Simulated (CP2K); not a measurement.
RbCl:

```
Rb Cl
1.0
     3.93597    0.00000    0.00000
     0.00000    3.93597    0.00000
     0.00000    0.00000    3.93597
Rb Cl
1 1
Direct
  0.00000 0.00000 0.00000
  0.50000 0.50000 0.50000
```

Measurements of this composition are mostly on another form, of space group No. 225.

| Quantity | Value |
| --- | --- |
| Program | CP2K 2026.2 |
| Task | single point |
| Functional | PBE |
| Potentials or basis | POTENTIAL_UZH Rb GTH-PBE-q9, Cl GTH-PBE-q7; TZVP-MOLOPT-PBE-GTH basis |
| Density cutoff | 6123 eV |
| k mesh | 7 × 7 × 7 |
| Occupations | fermi-dirac, width 0.05 eV |
| Spin | no spin polarisation |

On this cell: pressure 1.1 GPa; largest force zero by symmetry; band gap on the k mesh 4.97 eV, indirect (least direct gap 5.04 eV).

The same run follows on a disturbed copy (atoms moved at random, drawn with an rms of 0.05 Å):

```
Rb Cl
1.0
     3.93597    0.00000    0.00000
     0.00000    3.93597    0.00000
     0.00000    0.00000    3.93597
Rb Cl
1 1
Direct
  0.00691 0.01004 0.99409
  0.50768 0.51469 0.51125
```

Question: What changes?

Answer: The energy moves by +1.2 meV/atom; pressure 1.1 GPa; largest force 0.072 eV/Å; band gap on the k mesh 4.97 eV, indirect (least direct gap 5.05 eV).

Forces in eV/Å, atoms in the order of the input:
```
Rb   0.004  0.019  0.068
Cl  -0.003 -0.019 -0.070
```

Caveats: an odd mesh through Γ misses points on the zone boundary, where band edges often lie; the basis of atomic orbitals isn't converged, which shifts pressures, moduli and gaps.

Run times: of two timed runs behind this (PBE single point; inputs of 2 atoms), the shorter took 14 s of wall time and the longer 21 s, on one thread of Intel Xeon 6975P-C (Granite Rapids). Launch command: `OMP_NUM_THREADS=1 cp2k.psmp -i rbcl_scf.inp -o rbcl_scf.out`. The hosts were shared with other jobs, which can slow a run.
